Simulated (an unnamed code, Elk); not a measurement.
**LiH by two all-electron programs**

```yaml
crystal:
  lattice:
    - [0.00000, 2.03250, 2.03250]
    - [2.03250, 0.00000, 2.03250]
    - [2.03250, 2.03250, 0.00000]
  atoms:
    - { symbol: Li, position: [0.00000, 0.00000, 0.00000] }
    - { symbol: H, position: [0.50000, 0.50000, 0.50000] }
```

Atom numbers follow the list: Li1, H2.

Conventional cell: a = 4.065 Å, b = 4.065 Å, c = 4.065 Å, α = 90.00°, β = 90.00°, γ = 90.00°. Li (atom 1) is surrounded by 6 H at 2.03 Å. H (atom 2) has 6 Li at 2.03 Å as nearest neighbours.

The cell is COD entry 1010896, as deposited and not checked against the literature; nothing was relaxed. It differs from other determinations.

Levels of theory: DFT, PBE, all-electron LAPW, scalar-relativistic (unnamed code); DFT, PBE, all-electron APW+lo, Dirac cores, scalar-relativistic bands (Elk 11.2.3 with local patches).

For LAPW: a Γ-centred 11×11×11 k mesh, Fermi–Dirac smearing of 0.03 eV, basis error target 1 meV/atom, no spin polarisation. Elk uses a Γ-centred 10×10×10 k mesh, Fermi–Dirac smearing of 0.0136 eV, R·Kmax = 8 on the mean sphere radius, lmax = 10.

Levels are in eV from the valence-band top of each run, named by the unnamed code's filling and matched by band index.

(1) Give the gap or its absence and band levels at some symmetry points as each program finds them.

(2) How closely do the listed levels (all under 8 eV) agree, and where least?

## Answers

(1) Gap: 3.01 eV, direct at X (0.5, 0, 0.5).
| quantity | unnamed code | Elk | difference |
| --- | --- | --- | --- |
| band gap (eV) | 3.014 | 3.012 | -0.002 |
| highest filled level at K (0.375, 0.375, 0.750) | -0.478 | -0.479 | -0.001 |
| lowest empty level at K (0.375, 0.375, 0.750) | 4.129 | 4.127 | -0.002 |
| highest filled level at W (0.500, 0.250, 0.750) | -0.208 | -0.208 | 0.000 |
| lowest empty level at W (0.500, 0.250, 0.750) | 5.236 | 5.234 | -0.002 |
| highest filled level at L (0.500, 0.500, 0.500) | -2.506 | -2.508 | -0.002 |
| lowest empty level at L (0.500, 0.500, 0.500) | 4.804 | 4.802 | -0.002 |

(2) On average within 2 meV; the largest difference is 2 meV, for the lowest empty level at L (0.500, 0.500, 0.500). Mesh, smearing or basis can differ between the runs, so the differences give a measure of numerical error and don't rank the programs.

Wall-clock with 2 atoms in the input: unnamed code, 3.8 s, on one thread (processor not recorded). The unnamed code was a development build.
